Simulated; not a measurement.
# LaMg2Ni: Mg vacancy

Computed with a plane-wave PAW code (scalar-relativistic, PAW set soft_2): PBEsol, no spin polarisation, 420 eV cutoff, k-mesh 3×3×3.

The relaxed host crystal (no gap at this level of theory):

```cif
data_structure
_symmetry_space_group_name_H-M 'P 1'
_symmetry_Int_Tables_number 1
_cell_length_a 5.4374
_cell_length_b 5.4374
_cell_length_c 8.2721
_cell_angle_alpha 90.000
_cell_angle_beta 90.000
_cell_angle_gamma 135.122
_cell_volume 172.57
loop_
_atom_site_label
_atom_site_type_symbol
_atom_site_fract_x
_atom_site_fract_y
_atom_site_fract_z
_atom_site_occupancy
La1 La 0.56073 0.43927 0.75000 1
La2 La 0.43927 0.56073 0.25000 1
Mg1 Mg 0.84595 0.15405 0.55510 1
Mg2 Mg 0.15405 0.84595 0.05510 1
Mg3 Mg 0.15405 0.84595 0.44490 1
Mg4 Mg 0.84595 0.15405 0.94490 1
Ni1 Ni 0.27524 0.72476 0.75000 1
Ni2 Ni 0.72476 0.27524 0.25000 1
```

Supercell of 24 atoms, rows of the matrix [[-1,-2,0],[2,1,0],[0,0,1]] times the cell vectors; Mg vacancy at (0.846, 0.154, 0.555) in fractions of the cell above. Atoms are relaxed at the host's cell.

Distances from the empty Mg site (Å), by shell of the perfect crystal:

```
shell  perfect crystal    relaxed, charge 0
 2 Ni             2.72                 2.85
 1 Ni             2.80                 2.93
 2 Mg             2.98                 2.82
 2 Mg             3.23  3.27 (3.22 to 3.31)
```

```json
{"charge": "0", "gap of the cell on the mesh (eV)": "0.00"}
```

Formation energy of the neutral defect: 1.63 eV, taking atoms from and to the elements' standard states (no corrections for gases), so it belongs to those chemical potentials alone.

Caveats: a metal with Cr, Mn, Fe, Co or Ni was run without spin, and may be magnetic; small supercell, so energies and levels can be off by tenths of an eV; the atoms kept the symmetry of the start, so a distorted state could lie lower.

Wall time of the runs, where recorded: PBEsol single point (24 atoms), 9 s; PBEsol cell relaxation (8 atoms), 63 s; PBEsol relaxation (23 atoms), 2.3 min. They ran on 8 threads of Arm Neoverse V1. Launch command: `dft run input.yaml --threads 8 --pin off --max-ram 14336MiB --backend cpu --events-out ev --progress --plain --runs-dir out`. This isn't a like-for-like benchmark. The machines were shared, so the times are rough. The program was a development build.
